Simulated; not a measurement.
# CdSe with potassium replacing Cd: field gradients at two levels of theory

Cell: a supercell of CdSe (wurtzite type, P6_3mc) built from a structure deposited in the COD, with the ions relaxed around the defect (PBE).

Space group P3m1 (No. 156); a = 8.6000, c = 14.0400 Å, γ = 120.00°.

| site | Wyckoff | site symmetry | x | y | z |
| --- | --- | --- | --- | --- | --- |
| K | 1a | 3m. | 0.0000 | 0.0000 | 0.0562 |
| Cd2 | 1a | 3m. | 0.0000 | 0.0000 | 0.4734 |
| Cd3 | 3d | .m. | 0.0201 | 0.5101 | 0.9840 |
| Cd4 | 3d | .m. | 0.9879 | 0.4939 | 0.5081 |
| Cd9 | 3d | .m. | 0.1773 | 0.8227 | 0.2581 |
| Cd10 | 3d | .m. | 0.1619 | 0.8381 | 0.7449 |
| Cd15 | 1c | 3m. | 0.6667 | 0.3333 | 0.2389 |
| Cd16 | 1c | 3m. | 0.6667 | 0.3333 | 0.7658 |
| Se17 | 1a | 3m. | 0.0000 | 0.0000 | 0.2642 |
| Se18 | 1a | 3m. | 0.0000 | 0.0000 | 0.6694 |
| Se19 | 3d | .m. | 0.0037 | 0.5019 | 0.1788 |
| Se20 | 3d | .m. | 0.9931 | 0.4965 | 0.6933 |
| Se25 | 3d | .m. | 0.1757 | 0.8243 | 0.4465 |
| Se26 | 3d | .m. | 0.1599 | 0.8401 | 0.9301 |
| Se31 | 1c | 3m. | 0.6667 | 0.3333 | 0.4294 |
| Se32 | 1c | 3m. | 0.6667 | 0.3333 | 0.9515 |

One atom of each set is listed.

First run. Method: Kohn–Sham DFT, PBE, plane waves and PAW, scalar-relativistic, 420 eV cutoff, Γ-centred 3×3×2 k-points, Fermi–Dirac smearing 0.01 eV, cell charge -1.

| site | V_zz (10²¹ V/m²) | η |
| --- | --- | --- |
| K | -3.22 | 0.00 |
| Cd2 | 2.48 | 0.00 |
| Cd3 | 8.53 | 0.76 |
| Cd9 | -4.02 | 0.94 |
| Cd10 | -2.97 | 0.13 |
| Cd15 | 2.35 | 0.00 |
| Cd16 | -3.57 | 0.00 |
| Se17 | -18.85 | 0.00 |
| Se18 | -1.58 | 0.00 |
| Se19 | 2.51 | 0.53 |
| Se20 | -1.56 | 0.80 |
| Se25 | -4.51 | 0.42 |
| Se26 | -16.16 | 0.08 |
| Se32 | 0.56 | 0.00 |

Second run. The same atoms and settings, except that the functional is r2SCAN and the cutoff is 500 eV.

Q: What does the second run give?

A: 

```
site    V_zz     η  change of V_zz
   K   -3.47  0.00           -0.25
 Cd2    2.82  0.00           +0.34
 Cd3    9.12  0.77           +0.59
 Cd9   -4.28  0.96           -0.26
Cd10   -3.17  0.13           -0.20
Cd15    2.50  0.00           +0.15
Cd16   -3.83  0.00           -0.26
Se17  -19.01  0.00           -0.16
Se18   -1.78  0.00           -0.20
Se19    2.24  0.80           -0.27
Se20   -1.40  0.94           +0.16
Se25   -4.90  0.38           -0.39
Se26  -15.72  0.08           +0.44
Se32    0.69  0.00           +0.13
```

The largest change of V_zz is on Cd3, from 8.53 to 9.12. In per cent, |V_zz| changes by +8 on K, +6 to +14 on Cd, -11 to +24 on Se (all sites that start above 0.5). Where |V_zz| stays above 0.1, η moves most on Se19, from 0.53 to 0.80. The table leaves out 2 of the 16 sites, with |V_zz| up to 3.18; their tensors move by 0.19 at most along any direction. The statements above cover all sites.

The defect repeats with the cell of 32 atoms, so it feels its images: sites between two images don't show the values beside a lone defect, and zeros or small values of η there can come from the images' arrangement. Cd and Se carry a gradient in the pure host already, so the values there aren't the defect's effect alone. The relaxation keeps the site symmetry 3m of the start, so the impurity can move only along its axis; a start off the site could end lower. A uniform background compensates the cell's charge. Without spin–orbit coupling (the program notes it for Cd) the gradients can shift by some per cent, and by up to a factor of two, as the program warns.
For the first run: With a gap of 0.7 eV on this mesh, small gradients can still move by 0.1 × 10²¹ V/m² or more as the k-mesh gets denser.

Of two timed runs behind this (inputs of 32 atoms), the shorter needed 87 s of wall time and the longer 3.8 min, on 4 threads of Intel Xeon 6975P-C (Granite Rapids). Launch command: `dft run input.yaml --threads 4 --pin off --max-ram 8192MiB --backend cpu --events-out ev --progress --plain --runs-dir out`. The machines were shared, so the times are rough. The program was a development build.
